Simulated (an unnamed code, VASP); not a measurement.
# TaN in VASP and in the unnamed code

File INCAR:

```
ALGO = Normal
EDIFF = 1E-7
EDIFFG = -0.01
ENCUT = 600
GGA = PE
IBRION = 2
ISIF = 3
ISMEAR = -1
LASPH = True
LCHARG = False
LREAL = False
LWAVE = False
NELM = 60
NSW = 60
PREC = Accurate
SIGMA = 0.05
```

The input KPOINTS:

```
k-points
0
Gamma
  10 10 5
```

POSCAR

```
TaN
1.0
    2.9217699809      0.0000000000      0.0000000000
   -1.4608849905      2.5303270275      0.0000000000
    0.0000000000      0.0000000000      5.9165150000
Ta N
2 2
Direct
    0.0000000000      0.0000000000      0.5000000000
    0.0000000000      0.0000000000      0.0000000000
    0.3333333333      0.6666666667      0.2500000000
    0.6666666667      0.3333333333      0.7500000000
```

The input input.yaml:

```yaml
crystal:
  lattice:
    - [2.9217699809, 0.0, 0.0]
    - [-1.4608849905, 2.5303270275, 0.0]
    - [0.0, 0.0, 5.916515]
  atoms:
    - { symbol: Ta, position: [0.0, 0.0, 0.5] }
    - { symbol: Ta, position: [0.0, 0.0, 0.0] }
    - { symbol: "N", position: [0.3333333333, 0.6666666667, 0.25] }
    - { symbol: "N", position: [0.6666666667, 0.3333333333, 0.75] }
hamiltonian:
  xc: pbe
  pseudopotentials: { kind: paw }
kpoints:
  mp_grid: { grid: [10, 10, 5] }
scf:
  occupations: { method: fermi_dirac, width: 0.05 }
output:
  forces: true
  stress: true
  eigenvalues: true
relax:
  f_tol: 0.01
  max_steps: 40
  cell: { stress_tol: 0.05 }
```

The cell comes from a database or a generator and needn't be the stable form of this composition.

Alike in both runs: task relaxation of cell and atoms; functional PBE; k mesh 10 × 10 × 5; occupations fermi-dirac, width 0.05 eV; no spin polarisation.

|  | VASP | unnamed code |
| --- | --- | --- |
| version | VASP 6.6.1 | unnamed code |
| potentials or method | VASP PAW PBE potentials, release 64 (Ta_pv, N) | unnamed-code PAW |
| plane-wave cutoff (eV) | 600 | 420 |
| valence electrons in the cell | 32 | 36 |

```tsv
	VASP	unnamed code	unnamed code less VASP
gap on the k mesh at the Fermi level, each at its own relaxed structure (eV)	none	none	-
relaxed volume (Å³/atom)	10.92	10.90	-0.018
relaxed cell length with the largest relative difference (Å)	2.920	2.918	-0.0018
```

A gap of «none» marks a metal or a gap that the smearing closes. The two sets of potentials don't hold the same shells in valence.

Caveats: the plane-wave basis is chosen anew once the cell has moved, so the energies of steps on either side of that aren't comparable (unnamed code); the pressure holds a Pulay correction of +0.4 GPa for the finite cutoff (unnamed code). The runs have no spin-orbit coupling, so splittings on Ta are missing.

Time and hardware:

- unnamed code: 6.2 s of wall time on 1 thread of an Intel Xeon at 2.3 GHz, started by `dft run input.yaml --threads 1 --pin off --max-ram 3584MiB --backend cpu --events-out ev --progress --plain --runs-dir out`.

Each run was timed once on a host shared with other jobs, which can slow it. The unnamed code's time covers its whole relaxation, of 4 steps. The unnamed code was a development build.
